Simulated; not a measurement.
# MgTe (F-43m): further runs

One crystal, MgTe, is run at these levels: LDA, PBEsol, revPBE, BLYP, PBE; tasks: relaxation of cell and atoms, single point.

Everything below comes from runs of the program. Logs are shortened: lines on timing, memory, paths and dates and some standing lists are left out, and cuts for length are marked.

## 1. The crystal as given

It takes space group F-43m (No. 216, cubic). Conventional cell: a = 6.464 Å, b = 6.464 Å, c = 6.464 Å, α = 90.00°, β = 90.00°, γ = 90.00°. Around Te (site symmetry -43m) lie 4 Mg at 2.80 Å. Mg (site symmetry -43m) is surrounded by 4 Te at 2.80 Å.

The cell comes from a database or a generator and needn't be the stable form of this composition.

## 2. Relaxation of cell and atoms, LDA

Contents of input.yaml:

```yaml
crystal:
  lattice:
    - [0.0, 3.2319988239, 3.2319988239]
    - [3.2319988239, 0.0, 3.2319988239]
    - [3.2319988239, 3.2319988239, 0.0]
  atoms:
    - { symbol: Te, position: [0.25, 0.25, 0.25] }
    - { symbol: Mg, position: [0.0, 0.0, 0.0] }
hamiltonian:
  xc: lda
  pseudopotentials: { kind: paw }
kpoints:
  mp_grid: { grid: [7, 7, 7] }
scf:
  occupations: { method: fermi_dirac, width: 0.05 }
output:
  forces: true
  stress: true
  eigenvalues: true
relax:
  f_tol: 0.01
  max_steps: 40
  cell: { stress_tol: 0.05 }
```

Potentials or basis: built-in PAW.

Command:

```bash
dft run input.yaml --threads 2 --pin off --max-ram 5632MiB --backend cpu --events-out ev --progress --plain --runs-dir out
```

Log:

```text
Warning: RAYON_NUM_THREADS=2 ignored (pool sized by the plan → 2); use --threads N
Engine: dft, aarch64-unknown-linux-gnu
Pseudopotentials: kind: paw
Pseudopotential: Te, paw, valence charge 16, recommended cutoff 420 eV (normal), Te.paw
Pseudopotential: Mg, paw, valence charge 10, recommended cutoff 420 eV (normal), Mg.paw
Functional definition: SPW92
  exchange = slater_x
  correlation = pw_c
Crystal: 2 atoms, lattice volume = 67.522 Å³
Basis set: ecut = 420 eV, 1363 PW (Γ)
Bands: 17, of which v1, the nominal top of the filled ones, is band 13 counted from 1 (12 counted from 0)
Symmetry: 24 space group operations
Space group: F-43m (ITA 216), of the structure as read, at distance tolerance 4.1e-5 Å
k-points: 20 of 343 (time reversal used)
Non-local potential: Te, projectors of the file, l = 0: 2, l = 1: 2, l = 2: 2, l = 3: 2
Non-local potential: Mg, projectors of the file, l = 0: 3, l = 1: 2, l = 2: 1
PAW form: soft (Blöchl's): semilocal exchange-correlation on the pseudo side does not see the compensation charge
PAW frozen core: Te, regenerated for the run's functional, and the local potential with it (the file was generated under x = pbe(κ = 0.804, μ = 0.2195149727645171), c = pbe(β = 0.06672455060314922))
PAW frozen core: Mg, regenerated for the run's functional, and the local potential with it (the file was generated under x = pbe(κ = 0.804, μ = 0.2195149727645171), c = pbe(β = 0.06672455060314922))
PAW one-centre angular grid: Te, 590 points (default); XC on 64 Gauss nodes
PAW one-centre angular grid: Mg, 110 points (default); XC on 64 Gauss nodes
Initial density: superposition of atomic densities (neutral atoms: chi_scale 0, normalization atom), corrected by the library's trained network
Initial wavefunctions: pseudopotential atomic-orbital guess
Functional: x = slater, c = lda
SCF iter   1: F=—  HF=-8730.480360 eV  |F-HF|=—  |Δ(HF+E_count)|=         —  Δρ=4.71e-3  dr2=5.88e-3  ethr=1.77e-3  ⟨swp⟩=6.0  Hψ=1866  notcnv=0
preconditioner: auto → none  [insulator: Δε(μ)=2.183 eV  Ē_g=9.071 eV  σ=0.050 eV  W_gap=1.00  n_scr=14 (ndim 8)  ℏωp=12.8 eV  f_vac=0.114  D(μ)=0.00/eV (n_scr^D=0)  ε∞_Penn≈3.0]
SCF iter   2: F=—  HF=-8730.474873 eV  |F-HF|=—  |Δ(HF+E_count)|=   5.49e-3  Δρ=1.99e-3  dr2=1.10e-3  ethr=2.26e-5  ⟨swp⟩=2.0  Hψ=834  notcnv=0
SCF iter   3: F=—  HF=-8730.474536 eV  |F-HF|=—  |Δ(HF+E_count)|=   3.37e-4  Δρ=2.76e-4  dr2=4.04e-5  ethr=4.22e-6  ⟨swp⟩=3.0  Hψ=600  notcnv=0
SCF iter   4: F=—  HF=-8730.474530 eV  |F-HF|=—  |Δ(HF+E_count)|=   5.67e-6  Δρ=1.19e-4  dr2=1.72e-5  ethr=1.55e-7  ⟨swp⟩=2.0  Hψ=600  notcnv=0
SCF iter   5: F=—  HF=-8730.474522 eV  |F-HF|=—  |Δ(HF+E_count)|=   8.11e-6  Δρ=2.02e-5  dr2=1.35e-7  ethr=6.63e-8  ⟨swp⟩=2.0  Hψ=520  notcnv=0
SCF iter   6: F=-8730.474522 eV  HF=-8730.474522 eV  |F-HF|=5.00e-9  |Δ(HF+E_count)|=   1.14e-7  Δρ=3.15e-6  dr2=4.45e-9  ethr=3.85e-10  ⟨swp⟩=6.0  Hψ=1544  notcnv=0
SCF 1 converged in 6 iterations: F = -8730.474522 eV  dr2 = 4.45e-9
relax step   1: F+E_penalty+E_count = -8730.47452193 eV  Δ(F+E_penalty+E_count) = +0.000e0 eV  max|allowed force component| = 7.365e-17 eV/Å  Δτ_max = 0.0000 Å  P = -1.574 GPa  Ω = 67.522 Å³  (6 SCF iters, dr2 threshold 1.00e-7 eV, accepted)
Crystal: 2 atoms, lattice volume = 63.828 Å³
Basis set: ecut = 420 eV, 1243 PW (Γ)
Initial density: handed on by an earlier stage of this run
Initial wavefunctions: those handed on with the density
iter 1 solved again at ethr=1.07e-5 eV; its pass at ethr=3.10e-3 eV (dr2=2.79e-3 eV) is discarded
SCF iter   1: F=—  HF=-8730.490071 eV  |F-HF|=—  |Δ(HF+E_count)|=         —  Δρ=1.52e-3  dr2=2.82e-3  ethr=1.07e-5  ⟨swp⟩=2.0  Hψ=2370  notcnv=0
preconditioner: auto → none  [insulator: Δε(μ)=2.427 eV  Ē_g=9.306 eV  σ=0.050 eV  W_gap=1.00  n_scr=14 (ndim 8)  ℏωp=13.1 eV  f_vac=0.076  D(μ)=0.00/eV (n_scr^D=0)  ε∞_Penn≈3.0]
SCF iter   2: F=—  HF=-8730.488977 eV  |F-HF|=—  |Δ(HF+E_count)|=   1.09e-3  Δρ=6.13e-4  dr2=3.55e-4  ethr=1.07e-5  ⟨swp⟩=2.4  Hψ=536  notcnv=0
SCF iter   3: F=—  HF=-8730.488878 eV  |F-HF|=—  |Δ(HF+E_count)|=   9.89e-5  Δρ=1.33e-4  dr2=1.08e-5  ethr=1.36e-6  ⟨swp⟩=2.0  Hψ=428  notcnv=0
SCF iter   4: F=—  HF=-8730.488874 eV  |F-HF|=—  |Δ(HF+E_count)|=   4.00e-6  Δρ=4.25e-5  dr2=9.04e-7  ethr=4.16e-8  ⟨swp⟩=2.7  Hψ=557  notcnv=0
SCF iter   5: F=-8730.488874 eV  HF=-8730.488874 eV  |F-HF|=3.91e-9  |Δ(HF+E_count)|=   1.09e-7  Δρ=6.94e-6  dr2=2.19e-8  ethr=7.69e-10  ⟨swp⟩=7.0  Hψ=1674  notcnv=0
SCF 2 converged in 5 iterations: F = -8730.488874 eV  dr2 = 2.19e-8
relax step   2: F+E_penalty+E_count = -8730.48887425 eV  Δ(F+E_penalty+E_count) = -1.435e-2 eV  max|allowed force component| = 3.383e-17 eV/Å  Δτ_max = 0.0000 Å  P = +0.466 GPa  Ω = 63.828 Å³  energy of the carried Pulay correction = +4.155e-4 eV  (5 SCF iters, dr2 threshold 2.00e-7 eV, accepted)
Crystal: 2 atoms, lattice volume = 64.635 Å³
iter 1 solved again at ethr=5.21e-7 eV; its pass at ethr=3.10e-3 eV (dr2=1.35e-4 eV) is discarded
SCF iter   1: F=—  HF=-8730.489919 eV  |F-HF|=—  |Δ(HF+E_count)|=         —  Δρ=3.44e-4  dr2=1.48e-4  ethr=5.21e-7  ⟨swp⟩=3.0  Hψ=2340  notcnv=0
preconditioner: auto → none  [insulator: Δε(μ)=2.379 eV  Ē_g=9.256 eV  σ=0.050 eV  W_gap=1.00  n_scr=14 (ndim 8)  ℏωp=13.1 eV  f_vac=0.092  D(μ)=0.00/eV (n_scr^D=0)  ε∞_Penn≈3.0]
SCF iter   2: F=—  HF=-8730.489862 eV  |F-HF|=—  |Δ(HF+E_count)|=   5.64e-5  Δρ=1.37e-4  dr2=1.88e-5  ethr=5.21e-7  ⟨swp⟩=2.5  Hψ=526  notcnv=0
SCF iter   3: F=—  HF=-8730.489857 eV  |F-HF|=—  |Δ(HF+E_count)|=   5.05e-6  Δρ=3.09e-5  dr2=5.88e-7  ethr=7.23e-8  ⟨swp⟩=2.0  Hψ=420  notcnv=0
SCF iter   4: F=-8730.489857 eV  HF=-8730.489857 eV  |F-HF|=1.49e-8  |Δ(HF+E_count)|=   1.03e-7  Δρ=9.17e-6  dr2=4.74e-8  ethr=7.69e-10  ⟨swp⟩=7.0  Hψ=1732  notcnv=0
SCF 3 converged in 4 iterations: F = -8730.489857 eV  dr2 = 4.74e-8
relax step   3: F+E_penalty+E_count = -8730.48985708 eV  Δ(F+E_penalty+E_count) = -9.828e-4 eV  max|allowed force component| = 3.477e-17 eV/Å  Δτ_max = 0.0000 Å  P = -0.033 GPa  Ω = 64.635 Å³  energy of the carried Pulay correction = +3.227e-4 eV  (4 SCF iters, dr2 threshold 2.00e-7 eV, accepted)
Initial wavefunctions: pseudopotential atomic-orbital guess (no wavefunctions were taken with the density)
iter 1 solved again at ethr=3.19e-7 eV; its pass at ethr=3.10e-3 eV (dr2=8.28e-5 eV) is discarded
SCF iter   1: F=—  HF=-8730.489533 eV  |F-HF|=—  |Δ(HF+E_count)|=         —  Δρ=3.21e-5  dr2=1.31e-7  ethr=3.19e-7  ⟨swp⟩=3.3  Hψ=2780  notcnv=0
preconditioner: auto → none  [insulator: Δε(μ)=2.377 eV  Ē_g=9.256 eV  σ=0.050 eV  W_gap=1.00  n_scr=14 (ndim 8)  ℏωp=13.1 eV  f_vac=0.091  D(μ)=0.00/eV (n_scr^D=0)  ε∞_Penn≈3.0]
SCF iter   2: F=—  HF=-8730.489532 eV  |F-HF|=—  |Δ(HF+E_count)|=   1.11e-6  Δρ=1.47e-5  dr2=2.87e-8  ethr=5.02e-10  ⟨swp⟩=2.8  Hψ=630  notcnv=0
SCF iter   3: F=—  HF=-8730.489532 eV  |F-HF|=—  |Δ(HF+E_count)|=   8.34e-9  Δρ=2.75e-6  dr2=3.44e-9  ethr=1.10e-10  ⟨swp⟩=2.0  Hψ=420  notcnv=0
SCF iter   4: F=—  HF=-8730.489532 eV  |F-HF|=—  |Δ(HF+E_count)|=   1.03e-9  Δρ=8.77e-7  dr2=1.15e-10  ethr=1.32e-11  ⟨swp⟩=2.0  Hψ=520  notcnv=0
SCF iter   5: F=-8730.489532 eV  HF=-8730.489532 eV  |F-HF|=1.82e-12  |Δ(HF+E_count)|=  6.37e-11  Δρ=5.66e-8  dr2=2.41e-12  ethr=1.00e-12  ⟨swp⟩=6.7  Hψ=1526  notcnv=0
SCF 4 converged in 5 iterations: F = -8730.489532 eV  dr2 = 2.41e-12
relax step   4: F+E_penalty+E_count = -8730.48953203 eV  Δ(F+E_penalty+E_count) = +3.250e-4 eV  max|allowed force component| = 3.462e-17 eV/Å  Δτ_max = 0.0000 Å  P = -0.034 GPa  Ω = 64.635 Å³  stress off target by 3.45e-2 GPa  SCF on the basis re-selected at this cell (its energy is not comparable with the rows above)  (5 SCF iters)
basis re-selected at this cell: Δ(F+E_penalty+E_count) = +3.250e-4 eV, ΔP = -0.001 GPa vs the last step (what re-selecting the basis moved, of the pressure what is left beyond the Pulay correction that the steps carried, after the strain that the cell walked since its last selection, with what the two solves' SCF thresholds leave and, on support functions, any second-order correction that the steps lacked; it is no measure of the basis error at this ecutwfc). This SCF's stress stands 3.45e-2 GPa from its target on what of the cell is left free (relax.cell.stress_tol is 5.00e-2 GPa) and its largest allowed force component is 3.46e-17 eV/Å (relax.f_tol is 1.00e-2 eV/Å): within both
SCF converged after 5 iterations
Free energy (F): -8730.489532 eV
Harris-Foulkes:  -8730.489532 eV  (|F-HF|=1.82e-12)
Internal energy: -8730.489532 eV  (E = F + TS)
E sigma→0 (E₀):  -8730.489532 eV
Fermi energy:    5.709101 eV
--- Per-component energies (eV) ---
  E_band       = -662.264028
  E_kinetic    = 258.522367
  E_local      = -3267.105571  (includes V_loc(G=0)·N_el)
  E_nonlocal   = -207.650662
  E_hartree    = 1554.719140
  E_xc         = -152.841828
  E_vxc        = -142.597933  (∫ρ·V_xc dr)
  E_paw        = -4782.252172  (= ΣΔE_a)
  E_vpaw       = -412.870331  (= ΣTr[D̂ρ^β])
  E_aug_tail   = -0.000206  (compensation charges beyond the density's cutoff)
  E_ewald      = -2134.709741
  E_core_change = 0.829141  (= ΣΔE_core)
  E_smearing   = -0.000000  (= −TS)
  E_closure    = 0.000000  (closes the sum)
  Σ components = -8730.489532   (vs F -8730.489532, Δ=0.00e0)
--- Forces (eV/Å), atoms counted from 1 ---
  atom   1  Te    -0.00000000    -0.00000000    -0.00000000
  atom   2  Mg    -0.00000000     0.00000000    -0.00000000
  max |Σ_I F_I| component: 7.88e-17 eV/Å
--- Stress (GPa, compression-positive) ---
       -0.034484      -0.000000      -0.000000
       -0.000000      -0.034484      -0.000000
       -0.000000      -0.000000      -0.034484
  P = ⅓ Tr σ = -0.0345 GPa (-0.345 kbar)
--- Band table (eV; the first three rows and the last of 20) ---
  k-point 0: bands = ["-69.8337", "-37.2603", "-37.2603", "-37.2603", "-30.5739", "-30.5739", "-30.5739", "-30.5644", "-30.5644", "-5.9563", "4.4727", "4.4727", "4.4727", "6.8502", "9.9414", "9.9414", "9.9414"]
  k-point 1: bands = ["-69.8337", "-37.2603", "-37.2603", "-37.2603", "-30.5740", "-30.5739", "-30.5739", "-30.5644", "-30.5644", "-5.8520", "3.4567", "4.3770", "4.3770", "7.6452", "9.9034", "10.1567", "10.1567"]
  k-point 2: bands = ["-69.8337", "-37.2604", "-37.2603", "-37.2603", "-30.5742", "-30.5737", "-30.5737", "-30.5643", "-30.5643", "-5.5933", "2.0586", "4.1857", "4.1857", "7.8669", "10.2376", "10.2376", "10.9466"]
  k-point 19: bands = ["-69.8337", "-37.2604", "-37.2603", "-37.2603", "-30.5743", "-30.5738", "-30.5732", "-30.5644", "-30.5641", "-5.1084", "1.6262", "2.3738", "3.1912", "8.5810", "10.0573", "11.0165", "11.3616"]
--- Relaxed structure (3 steps of the walk, 3 accepted, 1 SCFs on fresh bases) ---
  F+E_penalty+E_count = -8730.48953203 eV   max|allowed force component| = 3.462e-17 eV/Å   (the final SCF, on the basis selected at the relaxed cell)
  cell:  # Å, volume = 64.6350 Å³
    - [-5.095372032895588e-34, 3.1852677366231874, 3.185267736623187]
    - [3.1852677366231874, 6.114446439474707e-33, 3.185267736623187]
    - [3.1852677366231874, 3.1852677366231874, 7.43924316802756e-33]
  atoms:
    - { symbol: Te, position: [0.25, 0.25, 0.25] }
    - { symbol: Mg, position: [-2.5822089921454255e-34, 2.5822089921454255e-34, 9.335678663910386e-34] }
```

It took 6 s on 2 threads of Arm Neoverse V1, shared host; peak memory 0.32 GiB.

What came out:

```
Free energy                            : -8730.4895 eV
Relaxed volume                         : 32.32 Å³/atom
Relaxed cell                           : a = 4.505 Å, b = 4.505 Å, c = 4.505 Å, α = 60.00°, β = 60.00°, γ = 60.00°
Space group after relaxing (to 0.05 Å) : F-43m (No. 216)
Energy gained by relaxing              : 7.5 meV/atom
Ionic steps                            : 4
Pressure after relaxing                : 0.0 GPa
Band gap on the k mesh                 : 2.38 eV, direct
```

Step by step:
```tsv
step	energy change (eV)	largest force (eV/Å)	volume (Å³)
1	0.0000	0.0000	67.52
2	-0.0144	0.0000	63.83
3	-0.0153	0.0000	64.64
4	-0.0150	0.0000	64.64
```

Final structure:
```
CELL_PARAMETERS angstrom
0.00000 3.18527 3.18527
3.18527 0.00000 3.18527
3.18527 3.18527 0.00000
ATOMIC_POSITIONS crystal
Te 0.25000 0.25000 0.25000
Mg 0.00000 0.00000 0.00000
```

Levels at points of the mesh, in eV from the valence-band top:
```csv
k point,band 9,band 10,band 11,band 12,band 13,band 14,band 15,band 16,band 17
"(0.00, 0.00, 0.00)",-35.04,-10.43,0.00,0.00,0.00,2.38,5.47,5.47,5.47
```

Caveat: odd divisions of the mesh miss points on the zone boundary, where band edges often lie, so the gap on the mesh can be too wide; the plane-wave basis is chosen anew once the cell has moved, so the energies of steps on either side of that aren't comparable; spin-orbit coupling is left out, which moves the levels of the heavy elements; the PAW data sets come from PBE, with cores solved anew for the run's functional, which leaves a small shift of forces and pressure.

(Part 1 of 2 ends here.)
